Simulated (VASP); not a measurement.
# Mg2Ge (Fm-3m) in VASP: notebook

Mg2Ge is run at these levels: LDA; tasks: single point, relaxation of cell and atoms.

All numbers are computed with VASP 6.6.1; they aren't measurements. Logs are shortened: lines on timing, memory, paths and dates and some standing lists are left out, and cuts for length are marked.

## 1. The cell of the first run

It takes space group Fm-3m (No. 225, cubic). Conventional cell: a = 6.288 Å, b = 6.288 Å, c = 6.288 Å, α = 90.00°, β = 90.00°, γ = 90.00°. Within 3.6 Å of Mg (site symmetry -43m) lie 4 Ge at 2.72 Å and 6 Mg at 3.14 Å. Ge (site symmetry m-3m) has 8 Mg at 2.72 Å within 3.6 Å.

## 2. Single point, LDA

File INCAR:

```
ALGO = Normal
EDIFF = 1E-6
ENCUT = 600
GGA_COMPAT = False
ISIF = 2
ISMEAR = 0
LASPH = True
LCHARG = False
LREAL = False
LWAVE = False
NBANDS = 16
NELM = 120
PREC = Accurate
SIGMA = 0.01
```

File KPOINTS:

```
k-points
0
Gamma
  10 10 10
```

File POSCAR:

```
Mg2Ge
1.0
    0.0000000000      3.1439093453      3.1439093453
    3.1439093453      0.0000000000      3.1439093453
    3.1439093453      3.1439093453      0.0000000000
Mg Ge
2 1
Direct
    0.2500000000      0.2500000000      0.2500000000
    0.7500000000      0.7500000000      0.7500000000
    0.0000000000      0.0000000000      0.0000000000
```

Potentials or basis: VASP PAW LDA potentials, release 64 (Mg, Ge_d).

Run with:

```console
cat potpaw_LDA.64/Mg/POTCAR potpaw_LDA.64/Ge_d/POTCAR > POTCAR
mpirun -np 1 vasp_std > vasp.out
```

OUTCAR:

```text
EDIFF = 1E-6
   ENCUT = 600
   ISIF = 2
   ISMEAR = 0
   LASPH = True
   LREAL = False
   NELM = 120
   PREC = Accurate

 ion  position               nearest neighbor table
   1  0.250  0.250  0.250-   3 2.72   3 2.72   3 2.72   3 2.72   2 3.14   2 3.14   2 3.14   2 3.14
                             2 3.14   2 3.14
   2  0.750  0.750  0.750-   3 2.72   3 2.72   3 2.72   3 2.72   1 3.14   1 3.14   1 3.14   1 3.14
                             1 3.14   1 3.14
   3  0.000  0.000  0.000-   2 2.72   2 2.72   1 2.72   2 2.72   1 2.72   1 2.72   2 2.72   1 2.72

  LATTYP: Found a face centered cubic cell.
 ALAT       =     6.2878186906

  Lattice vectors:

 A1 = (   0.0000000000,   3.1439093453,   3.1439093453)
 A2 = (   3.1439093453,   0.0000000000,   3.1439093453)
 A3 = (   3.1439093453,   3.1439093453,   0.0000000000)

Analysis of symmetry for initial positions (statically):
=====================================================================
 Subroutine PRICEL returns:
 Original cell was already a primitive cell.

 Routine SETGRP: Setting up the symmetry group for a
 face centered cubic supercell.

 Subroutine GETGRP returns: Found 48 space group operations
 (whereof 48 operations were pure point group operations)
 out of a pool of 48 trial point group operations.

The static configuration has the point symmetry O_h .

Analysis of symmetry for dynamics (positions and initial velocities):
=====================================================================
 Subroutine PRICEL returns:
 Original cell was already a primitive cell.

 Routine SETGRP: Setting up the symmetry group for a
 face centered cubic supercell.

 Subroutine GETGRP returns: Found 48 space group operations
 (whereof 48 operations were pure point group operations)
 out of a pool of 48 trial point group operations.

The dynamic configuration has the point symmetry O_h .

 Subroutine INISYM returns: Found 48 space group operations
 (whereof 48 operations are pure point group operations),
 and found     1 'primitive' translations

----------------------------------------------------------------------------------------

                                     Primitive cell

  volume of cell :      62.1498

  direct lattice vectors                    reciprocal lattice vectors
     0.000000000  3.143909345  3.143909345    -0.159037665  0.159037665  0.159037665
     3.143909345  0.000000000  3.143909345     0.159037665 -0.159037665  0.159037665
     3.143909345  3.143909345  0.000000000     0.159037665  0.159037665 -0.159037665

  length of vectors
     4.446159235  4.446159235  4.446159235     0.275461315  0.275461315  0.275461315

  position of ions in fractional coordinates (direct lattice)
     0.250000000  0.250000000  0.250000000
     0.750000000  0.750000000  0.750000000
     0.000000000  0.000000000  0.000000000

  ion indices of the primitive-cell ions
   primitive index   ion index
                 1           1
                 2           2
                 3           3

----------------------------------------------------------------------------------------

 KPOINTS: k-points

Automatic generation of k-mesh.
 Grid dimensions read from file:
 generate k-points for:   10   10   10

 Generating k-lattice:

  Cartesian coordinates                     Fractional coordinates (reciprocal lattice)
    -0.015903766  0.015903766  0.015903766     0.100000000  0.000000000  0.000000000
     0.015903766 -0.015903766  0.015903766     0.000000000  0.100000000  0.000000000
     0.015903766  0.015903766 -0.015903766     0.000000000  0.000000000  0.100000000

  Length of vectors
     0.027546132  0.027546132  0.027546132

  Shift w.r.t. Gamma in fractional coordinates (k-lattice)
     0.000000000  0.000000000  0.000000000

 Subroutine IBZKPT returns following result:
 ===========================================

 Found     47 irreducible k-points:

 Following reciprocal coordinates:
            Coordinates               Weight
  0.000000  0.000000  0.000000      1.000000
  0.100000  0.000000  0.000000      8.000000
  0.200000  0.000000  0.000000      8.000000
  0.300000  0.000000  0.000000      8.000000
  0.400000  0.000000  0.000000      8.000000
  0.500000  0.000000  0.000000      4.000000
[... 16 lines left out ...]
  0.300000  0.300000  0.000000      6.000000
  0.400000  0.300000  0.000000     24.000000
 [... further k-points ...]
   k-points           NKPTS =     47   k-points in BZ     NKDIM =     47   number of bands    NBANDS=     16
   number of dos      NEDOS =    301   number of ions     NIONS =      3
   total plane-waves  NPLWV =  46656
   dimension x,y,z NGX =    36 NGY =   36 NGZ =   36
   dimension x,y,z NGXF=    72 NGYF=   72 NGZF=   72
   ions per type =               2   1
   NGX,Y,Z   is equivalent  to a cutoff of  13.46, 13.46, 13.46 a.u.
   NGXF,Y,Z  is equivalent  to a cutoff of  26.92, 26.92, 26.92 a.u.
 SYSTEM =  unknown system
   PREC   = accura    normal or accurate (medium, high low for compatibility)
   ISTART =      0    job   : 0-new  1-cont  2-samecut
   ICHARG =      2    charge: 1-file 2-atom 10-const
   ISPIN  =      1    spin polarized calculation?
   LNONCOLLINEAR =      F non collinear calculations
   LSORBIT =      F    spin-orbit coupling
   LASPH  =      T    aspherical Exc in radial PAW
   ENCUT  =  600.0 eV  44.10 Ry    6.64 a.u.   8.88  8.88  8.88*2*pi/ulx,y,z
   NELM   =    120;   NELMIN=  2; NELMDL= -5     # of ELM steps
   EDIFF  = 0.1E-05   stopping-criterion for ELM
   LREAL  =      F    real-space projection
   EDIFFG = 0.1E-04   stopping-criterion for IOM
   NSW    =      0    number of steps for IOM
   IBRION =     -1    ionic relax: 0-MD 1-quasi-New 2-CG
   NFREE  =      0    steps in history (QN), initial steepest desc. (CG)
   ISIF   =      2    stress and relaxation
   ISYM   =      2    0-nonsym 1-usesym 2-fastsym
   POTIM  = 0.5000    time-step for ionic-motion
   TEBEG  =    0.0;   TEEND  =   0.0 temperature during run
   PSTRESS=    0.0 pullay stress
   NELECT =      18.0000    total number of electrons
   NUPDOWN=      -1.0000    fix difference up-down
   EMIN   =  10.00;   EMAX   =-10.00  energy-range for DOS
   EFERMI =   0.00;   METHOD = LEGACY
   ISMEAR =     0;   SIGMA  =   0.01  broadening in eV -4-tet -1-fermi 0-gaus
   EFERMI_NEDOS =   21; number of points for ismear=-14 and -15
   IALGO  =     38    algorithm
   IMIX   =      4    mixing-type and parameters
     AMIX     =   0.40;   BMIX     =  1.00
     AMIX_MAG =   1.60;   BMIX_MAG =  1.00
  volume/ion in A,a.u.               =      20.72       139.80
  Fermi-wavevector in a.u.,A,eV,Ry     =   1.083143  2.046843 15.962328  1.173198
  Thomas-Fermi vector in A             =   2.219201
   LORBIT       =      0    0 simple, 1 ext, 2 COOP (PROOUT), +10 PAW based schemes
   GGA     = CA    functional components
   LHFCALC =     F    Hartree Fock is set to
   AEXX    =    0.0000 exact exchange contribution
   IVDW    =     0    specifies the selected vdW correction
   LEPSILON=     F    determine dielectric tensor
   LRPA    =     F    only Hartree local field effects (RPA)
 non-spin polarized calculation
 Gauss-broadening in eV      SIGMA  =   0.01
  energy-cutoff  :      600.00
  volume of cell :       62.15
 maximum number of plane-waves:      2090
   NGX = 17   NGY = 17   NGZ = 17

 number of electron      17.9999990 magnetization

 Free energy of the ion-electron system (eV)
  ---------------------------------------------------
  ext. energy  EPLUGINS =         0.00000000
  ---------------------------------------------------
  free energy    TOTEN  =        -9.89359955 eV

  energy without entropy =       -9.89359955  energy(sigma->0) =       -9.89359955

 E-fermi :   3.6539     XC(G=0):  -9.4941

 val. band max:        3.6055112217   @ k =   0.0000   0.0000   0.0000
 cond. band min:       3.7067090448   @ k =   0.5000   0.5000   0.0000
 fundamental gap:      0.1011978232
 Fermi energy:         3.6539265027

 k-point     1 :       0.0000    0.0000    0.0000
  band No.  band energies     occupation
      1     -20.1900      2.00000
      2     -20.1900      2.00000
      3     -20.1900      2.00000
      4     -20.1693      2.00000
      5     -20.1693      2.00000
      6      -6.3619      2.00000
[... 8 lines left out ...]
     15       9.8383      0.00000
     16       9.9724      0.00000

 k-point     2 :       0.1000    0.0000    0.0000
  band No.  band energies     occupation
      1     -20.1900      2.00000
      2     -20.1899      2.00000
      3     -20.1899      2.00000
      4     -20.1693      2.00000
      5     -20.1693      2.00000
      6      -6.2750      2.00000
[... 8 lines left out ...]
     15       9.1826      0.00000
     16      10.3179      0.00000

 k-point     3 :       0.2000    0.0000    0.0000
  band No.  band energies     occupation
      1     -20.1900      2.00000
      2     -20.1896      2.00000
      3     -20.1896      2.00000
      4     -20.1693      2.00000
      5     -20.1693      2.00000
      6      -6.0243      2.00000
[... 8 lines left out ...]
     15       8.7955      0.00000
     16       9.8410      0.00000

 k-point     4 :       0.3000    0.0000    0.0000
  band No.  band energies     occupation
      1     -20.1899      2.00000
      2     -20.1892      2.00000
      3     -20.1892      2.00000
      4     -20.1692      2.00000
      5     -20.1692      2.00000
      6      -5.6489      2.00000
[... 8 lines left out ...]
     15       9.4060      0.00000
     16       9.8573      0.00000
[... 324 lines left out ...]
 k-point    22 :      -0.2000    0.2000    0.0000
  band No.  band energies     occupation
      1     -20.1898      2.00000
      2     -20.1891      2.00000
      3     -20.1890      2.00000
      4     -20.1693      2.00000
      5     -20.1691      2.00000
      6      -5.5211      2.00000
[... 8 lines left out ...]
     15      11.7423      0.00000
     16      11.7975      0.00000

 k-point    23 :       0.3000    0.3000    0.0000
  band No.  band energies     occupation
      1     -20.1909      2.00000
      2     -20.1883      2.00000
      3     -20.1883      2.00000
      4     -20.1699      2.00000
      5     -20.1685      2.00000
      6      -5.4026      2.00000
[... 8 lines left out ...]
     15      11.0894      0.00000
     16      13.0809      0.00000

 k-point    24 :       0.4000    0.3000    0.0000
  band No.  band energies     occupation
      1     -20.1910      2.00000
      2     -20.1880      2.00000
      3     -20.1880      2.00000
      4     -20.1700      2.00000
      5     -20.1684      2.00000
      6      -5.0886      2.00000
[... 8 lines left out ...]
     15      11.9189      0.00000
     16      13.1332      0.00000

 [... further k-points ...]

------------------------ aborting loop because EDIFF is reached ----------------------------------------

  FORCE on cell =-STRESS in cart. coord.  units (eV):
  Direction    XX          YY          ZZ          XY          YZ          ZX
  --------------------------------------------------------------------------------------
  -------------------------------------------------------------------------------------
  Total       -0.1577150     -0.1577150     -0.1577150      0.0000000      0.0000000     -0.0000000
  in kB       -4.0657780     -4.0657780     -4.0657780      0.0000000      0.0000000     -0.0000000
  external PRESSURE =      -4.0657780 kB  Pullay stress =       0.0000000 kB

 VOLUME and BASIS-vectors are now :
 -----------------------------------------------------------------------------
  energy-cutoff  :      600.00
  volume of cell :       62.15
      direct lattice vectors                 reciprocal lattice vectors
     0.000000000  3.143909345  3.143909345    -0.159037665  0.159037665  0.159037665
     3.143909345  0.000000000  3.143909345     0.159037665 -0.159037665  0.159037665
     3.143909345  3.143909345  0.000000000     0.159037665  0.159037665 -0.159037665

 POSITION                                       TOTAL-FORCE (eV/Angst)
 -----------------------------------------------------------------------------------
      1.57195      1.57195      1.57195        -0.000000     -0.000000      0.000000
      4.71586      4.71586      4.71586         0.000000      0.000000     -0.000000
      0.00000      0.00000      0.00000        -0.000000      0.000000     -0.000000
 -----------------------------------------------------------------------------------
    total drift:                               -0.000000      0.000000     -0.000000

  FREE ENERGIE OF THE ION-ELECTRON SYSTEM (eV)
  ---------------------------------------------------
  free  energy   TOTEN  =        -9.8935995533 eV

  energy  without entropy=       -9.8935995533  energy(sigma->0) =       -9.89359955
```

It took 69 s on 1 thread of AMD EPYC 7R43 (Zen 3), shared host; peak memory 0.17 GiB.

What came out:

- Free energy: -9.8936 eV
- Pressure: -0.4 GPa
- Band gap on the k mesh: 0.10 eV (least direct gap 1.18 eV)

Levels at points of the mesh, in eV from the valence-band top:
| k point | band 6 | band 7 | band 8 | band 9 | band 10 | band 11 | band 12 | band 13 |
| --- | --- | --- | --- | --- | --- | --- | --- | --- |
| (0.00, 0.00, 0.00) | -9.97 | 0.00 | 0.00 | 0.00 | 1.18 | 2.90 | 2.90 | 2.90 |
| (0.50, 0.00, 0.00) | -8.67 | -5.00 | -0.75 | -0.75 | 1.11 | 2.81 | 2.81 | 4.90 |
| (0.50, 0.50, 0.00) | -8.19 | -4.65 | -2.07 | -2.07 | 0.10 | 0.59 | 8.09 | 8.09 |

## 3. Relaxation of cell and atoms, LDA

This run uses another cell than the first one, of 21.62 Å³/atom.

File INCAR:

```
SYSTEM = Mg2Ge
PREC = Accurate ; ENCUT = 600
EDIFF = 1E-7 ; ISMEAR = 0
SIGMA = 0.01 ; LREAL = .FALSE.
LASPH = .TRUE. ; NELM = 120
ALGO = Normal ; ISIF = 3
LWAVE = .FALSE. ; LCHARG = .FALSE.
GGA = CA ; IBRION = 2
NSW = 100 ; EDIFFG = -0.005
GGA_COMPAT = .FALSE. ; NELMIN = 4
```

File KPOINTS:

```
Automatic mesh
0
G
  10 10 10
  0 0 0
```

File POSCAR:

```
Mg2Ge
1.0
    0.0000000000      3.1890000000      3.1890000000
    3.1890000000      0.0000000000      3.1890000000
    3.1890000000      3.1890000000      0.0000000000
Mg Ge
2 1
Direct
    0.2500000000      0.2500000000      0.2500000000
    0.7500000000      0.7500000000      0.7500000000
    0.0000000000      0.0000000000      0.0000000000
```

Potentials or basis: VASP PAW LDA potentials, release 64 (Mg, Ge_d).

Run with:

```console
cat potpaw_LDA.64/Mg/POTCAR potpaw_LDA.64/Ge_d/POTCAR > POTCAR
mpirun -np 1 vasp_std > vasp.out
```

Wall time 2.3 min (1 thread of AMD EPYC 7R43 (Zen 3), shared host); peak memory 0.19 GiB.

Results (log left out):

| Item | Value |
| --- | --- |
| Free energy | -9.8943 eV |
| Relaxed volume | 20.57 Å³/atom |
| Relaxed cell | a = 4.436 Å, b = 4.436 Å, c = 4.436 Å, α = 60.00°, β = 60.00°, γ = 60.00° |
| Space group after relaxing (to 0.1 Å) | Fm-3m (No. 225) |
| Energy gained by relaxing | 8.9 meV/atom |
| Ionic steps | 3 |
| Pressure after relaxing | 0.0 GPa |
| Band gap on the k mesh | 0.09 eV (least direct gap 1.22 eV) |

The path:
```csv
step,energy change (eV),largest force (eV/Å),pressure (GPa),volume (Å³)
1,0.0000,0.0000,-2.59,64.86
2,-0.0266,0.0000,0.08,61.63
3,-0.0266,0.0000,-0.01,61.71
```

Final structure:
```yaml
crystal:
  lattice:
    - [0.00000, 3.13653, 3.13653]
    - [3.13653, 0.00000, 3.13653]
    - [3.13653, 3.13653, 0.00000]
  atoms:
    - { symbol: Mg, position: [0.25000, 0.25000, 0.25000] }
    - { symbol: Mg, position: [0.75000, 0.75000, 0.75000] }
    - { symbol: Ge, position: [0.00000, 0.00000, 0.00000] }
```

Levels at points of the mesh, in eV from the valence-band top:
```
           k point  band 5  band 6  band 7  band 8  band 9  band 10  band 11  band 12  band 13
(0.00, 0.00, 0.00)  -23.77  -10.00    0.00    0.00    0.00     1.22     2.91     2.91     2.91
(0.50, 0.00, 0.00)  -23.77   -8.69   -5.02   -0.75   -0.75     1.14     2.82     2.82     4.92
(0.50, 0.50, 0.00)  -23.77   -8.20   -4.67   -2.08   -2.08     0.09     0.60     8.13     8.13
```

A k mesh can miss the band edges. Zero-point motion and thermal expansion aren't in these numbers.
